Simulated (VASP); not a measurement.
MgZn2O3:

```
Mg Zn O
1.0
     3.05260    0.00000    0.00000
    -1.52630    2.64363    0.00000
     0.00000    0.00000    7.45204
Mg Zn O
1 2 3
Direct
  0.93991 0.98552 0.00226
  0.45351 0.69562 0.66389
  0.78684 0.36228 0.32706
  0.27324 0.65219 0.16296
  0.60658 0.31886 0.84156
  0.93991 0.98552 0.50226
```

The cell comes from a database or a generator and needn't be the stable form of this composition.

The cell isn't the ideal one: all Zn atoms moved 0.5 Å in one direction.

| Property | Result |
| --- | --- |
| Program | VASP 6.6.1 |
| Task | relaxation of cell and atoms |
| Functional | LDA |
| Potentials or basis | VASP PAW LDA potentials, release 64 (Mg, Zn, O) |
| Cutoff | 600 eV |
| k mesh | 7 × 7 × 3 |
| Occupations | gaussian, width 0.05 eV |
| Spin | no spin polarisation |

At the start: pressure -0.6 GPa; volume 10.02 Å³/atom.

Task: How do energy, volume and symmetry change on relaxing?

Result: Over 24 steps the energy falls by 159.6 meV/atom and the volume is 9.22 Å³/atom (-8.0 %); space group P-3m1 (No. 164, to 0.05 Å).

The path:
```tsv
step	energy change (eV)	largest force (eV/Å)	pressure (GPa)	volume (Å³)
1	0.0000	2.8131	-0.56	60.14
2	-0.4094	1.9748	-6.51	59.70
3	-0.4994	1.1922	-6.79	59.90
4	-0.7141	0.6325	0.98	56.52
5	-0.7217	0.6918	3.18	55.79
6	-0.7951	0.3974	0.35	56.28
7	-0.8086	0.5130	-1.16	56.60
8	-0.8417	0.2653	-0.34	56.22
9	-0.8451	0.3999	0.15	56.04
10	-0.8735	0.3663	0.00	55.87
11	-0.8924	0.4011	0.49	55.54
12	-0.9192	0.3204	-0.58	55.69
13	-0.9248	0.3628	-1.02	55.78
14	-0.9459	0.2343	0.85	55.13
15	-0.9459	0.2410	0.91	55.11
16	-0.9535	0.1068	-0.75	55.52
17	-0.9535	0.1064	-0.68	55.51
18	-0.9562	0.0825	0.59	55.16
19	-0.9562	0.0813	0.50	55.18
20	-0.9573	0.0466	-0.26	55.37
21	-0.9573	0.0456	-0.12	55.34
22	-0.9576	0.0288	0.06	55.29
23	-0.9576	0.0272	0.09	55.28
24	-0.9578	0.0168	-0.08	55.33
```

Final structure:
```
Mg Zn O
1.0
     2.96991   -0.00051    0.00143
    -1.48593    2.57361    0.00060
     0.00118   -0.00059    7.23922
Mg Zn O
1 2 3
Direct
  0.99846 0.99925 0.99996
  0.33433 0.66750 0.66897
  0.66764 0.33325 0.33093
  0.33158 0.66598 0.16085
  0.66595 0.33257 0.83930
  0.00204 0.00145 0.49999
```

Time and hardware: the LDA cell relaxation behind this (6 atoms in its input) took 24 min of wall time on one MPI rank of Intel Xeon Platinum 8488C (Sapphire Rapids). The command was `mpirun -np 1 vasp_std > vasp.out`. The host was shared with other jobs.
